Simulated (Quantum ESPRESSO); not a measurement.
A calculation with Quantum ESPRESSO 7.5 of SmSb (ASE script, structure from a POSCAR):

File run.py:

```python
import numpy as np
from ase.calculators.espresso import Espresso, EspressoProfile
from ase.io import read

atoms = read('POSCAR')
atoms.set_initial_magnetic_moments([5.0, 0.0])

input_data = {
    'control': {'calculation': 'scf', 'prefix': 'pwscf', 'outdir': './tmp', 'tprnfor': True, 'tstress': True, 'disk_io': 'nowf'},
    'system': {'ecutwfc': 55.0, 'ecutrho': 440.0, 'nbnd': 26, 'input_dft': 'pbesol', 'occupations': 'smearing', 'smearing': 'fd', 'degauss': 0.00367493, 'nspin': 2},
    'electrons': {'conv_thr': 4e-10, 'electron_maxstep': 120, 'mixing_beta': 0.3},
}
pseudopotentials = {'Sm': 'Sm.paw.z_16.atompaw.wentzcovitch.v1.2.upf', 'Sb': 'sb_pbe_v1.4.uspp.F.UPF'}
profile = EspressoProfile(command='mpirun -n 2 pw.x -nk 2', pseudo_dir='pseudo')
dft = Espresso(profile=profile, input_data=input_data, pseudopotentials=pseudopotentials, kpts=(7, 7, 7), koffset=(0, 0, 0))
atoms.calc = dft

print(f'energy {atoms.get_potential_energy():.8f} eV')
print('forces (eV/A)')
print(np.round(atoms.get_forces(), 6))
print('stress (eV/A^3, Voigt)')
print(np.round(atoms.get_stress(), 8))
print(f'Fermi level {dft.get_fermi_level():.4f} eV')
```

File POSCAR:

```
SmSb
1.0
    0.0000000000      3.1340000000      3.1340000000
    3.1340000000      0.0000000000      3.1340000000
    3.1340000000      3.1340000000      0.0000000000
Sm Sb
1 1
Direct
    0.5000000000      0.5000000000      0.5000000000
    0.0000000000      0.0000000000      0.0000000000
```

Potentials or basis: SSSP 1.3 efficiency PBE.

Launch:

```bash
$ OMP_NUM_THREADS=1 python run.py
```

Question: Write the same calculation in another form: native input, structure typed inline.

Answer: As run:

Contents of pw.in:

```
&CONTROL
  calculation = 'scf'
  prefix = 'pwscf'
  outdir = './tmp'
  pseudo_dir = './pseudo'
  tprnfor = .true.
  tstress = .true.
  disk_io = 'low'
/
&SYSTEM
  ibrav = 0
  nat = 2
  ntyp = 2
  ecutwfc = 55
  ecutrho = 440
  nbnd = 26
  input_dft = 'pbesol'
  occupations = 'smearing'
  smearing = 'fd'
  degauss = 0.00367493
  nspin = 2
  starting_magnetization(1) = 0.3125
  starting_magnetization(2) = 0
/
&ELECTRONS
  conv_thr = 4d-10
  electron_maxstep = 120
  mixing_beta = 0.3
/
ATOMIC_SPECIES
Sm   150.3600 Sm.paw.z_16.atompaw.wentzcovitch.v1.2.upf
Sb   121.7600 sb_pbe_v1.4.uspp.F.UPF
CELL_PARAMETERS angstrom
   0.0000000000    3.1340000000    3.1340000000
   3.1340000000    0.0000000000    3.1340000000
   3.1340000000    3.1340000000    0.0000000000
ATOMIC_POSITIONS crystal
Sm     0.5000000000    0.5000000000    0.5000000000
Sb     0.0000000000    0.0000000000    0.0000000000
K_POINTS automatic
7 7 7 0 0 0
```

The input pp_density.in:

```
&INPUTPP
  prefix = 'pwscf'
  outdir = './tmp'
  filplot = 'density.dat'
  plot_num = 0
/
&PLOT
  nfile = 1
  filepp(1) = 'density.dat'
  iflag = 3
  output_format = 6
  fileout = 'density.cube'
/
```

The input pp_potential.in:

```
&INPUTPP
  prefix = 'pwscf'
  outdir = './tmp'
  filplot = 'potential.dat'
  plot_num = 11
/
&PLOT
  nfile = 1
  filepp(1) = 'potential.dat'
  iflag = 3
  output_format = 6
  fileout = 'potential.cube'
/
```

The input pp_spin.in:

```
&INPUTPP
  prefix = 'pwscf'
  outdir = './tmp'
  filplot = 'spin.dat'
  plot_num = 6
/
&PLOT
  nfile = 1
  filepp(1) = 'spin.dat'
  iflag = 3
  output_format = 6
  fileout = 'spin.cube'
/
```

Potentials or basis: SSSP 1.3 efficiency PBE.

The run is started by

```console
$ OMP_NUM_THREADS=1 mpirun -n 2 pw.x -nk 2 -in pw.in > pw.out
$ OMP_NUM_THREADS=1 mpirun -n 1 pp.x -in pp_density.in > pp_density.out
$ OMP_NUM_THREADS=1 mpirun -n 1 pp.x -in pp_potential.in > pp_potential.out
$ OMP_NUM_THREADS=1 mpirun -n 1 pp.x -in pp_spin.in > pp_spin.out
```

Both were run:

|  | ASE script, structure from a POSCAR | native input, structure typed inline |
| --- | --- | --- |
| Pressure | 0.7 GPa | 0.7 GPa |
| Band gap on the k mesh | none (metal or under the smearing width) | none (metal or under the smearing width) |
| Net moment | 5.34 μB per cell | 5.34 μB per cell |
| Absolute moment | 5.61 μB per cell | 5.61 μB per cell |
| Site moments | Sm +5.40; Sb -0.11 μB | Sm +5.40; Sb -0.11 μB |
| Valence electrons inside the program's atomic spheres | Sm 13.79; Sb 13.43 | Sm 13.79; Sb 13.43 |

Keys that steer only the numerical path or the files written may differ.

Caveat: the potentials were made for another functional, which shifts forces and pressure; the magnetic or orbital state may not be the lowest; spin-orbit coupling is left out, which moves the levels of the heavy elements; without U or exact exchange the f levels are misplaced, which can shift volumes.

Time and hardware: of two timed runs behind this (PBEsol single point; inputs of 2 atoms), the shorter took 94 s of wall time and the longer 1.7 min, on 2 MPI ranks of Arm Neoverse V2. The hosts were shared, so the times are rough.
